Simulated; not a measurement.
Al2O3:

```
CELL_PARAMETERS angstrom
2.39880 1.38495 4.46271
-2.39880 1.38495 4.46271
0.00000 -2.76990 4.46271
ATOMIC_POSITIONS crystal
Al 0.69320 0.69320 0.69320
Al 0.30680 0.30680 0.30680
Al 0.50000 0.50000 0.50000
Al 0.00000 0.00000 0.00000
O 0.10797 0.39604 0.72036
O 0.27964 0.89203 0.60396
O 0.60396 0.27964 0.89203
O 0.39604 0.72036 0.10797
O 0.72036 0.10797 0.39604
O 0.89203 0.60396 0.27964
```

Measurements of this composition are mostly on another form, of space group No. 167.

```yaml
Program: an electronic-structure code
Task: relaxation of cell and atoms
Functional: PBE
Potentials_or_basis: NC
Cutoff: "1240 eV (not typed: the program's choice for these potentials)"
k_mesh: 7 × 7 × 7
Occupations: fermi-dirac, width 0.05 eV
Spin: no spin polarisation
```

At the start: volume 8.90 Å³/atom.

Question: Where does the relaxation end?

Answer: It ends after 8 steps and the volume is 9.21 Å³/atom (+3.5 %); space group R-3 (No. 148, to 0.05 Å).

The path:
```csv
step,energy change (eV),largest force (eV/Å),volume (Å³)
1,0.0000,0.2317,88.96
2,-0.0477,0.1293,90.24
3,-0.0714,0.0290,91.97
4,-0.0715,0.0164,92.06
5,-0.0715,0.0036,92.05
6,-0.0737,0.0035,92.05
7,-0.0737,0.0001,92.09
8,-0.0738,0.0001,92.09
```

Final structure:
```xyz
10
Lattice="2.4244 1.3997 4.5231 -2.4244 1.3997 4.5231 0.0000 -2.7994 4.5231" Properties=species:S:1:pos:R:3 pbc="T T T"
Al    0.0000    0.0000    9.4046
Al    0.0000    0.0000    4.1646
Al    0.0000    0.0000    6.7846
Al    0.0000    0.0000    0.0000
O    -0.6995   -1.3111    5.5372
O    -1.4852   -0.0498    8.0319
O     0.7857   -1.2613    8.0319
O    -0.7857    1.2613    5.5372
O     1.4852    0.0498    5.5372
O     0.6995    1.3111    8.0319
```

Caveat: the plane-wave basis is chosen anew once the cell has moved, so the energies of steps on either side of that aren't comparable.

Cost: the PBE cell relaxation behind this (10 atoms in its input) needed 97 s (wall time) on 4 threads of Arm Neoverse V2, with a peak memory of 1.2 GiB. Launch command: `dft run input.yaml --threads 4 --pin off --max-ram 11264MiB --backend cpu --events-out ev --progress --plain --runs-dir out`. The host was shared with other jobs. The program was a development build.
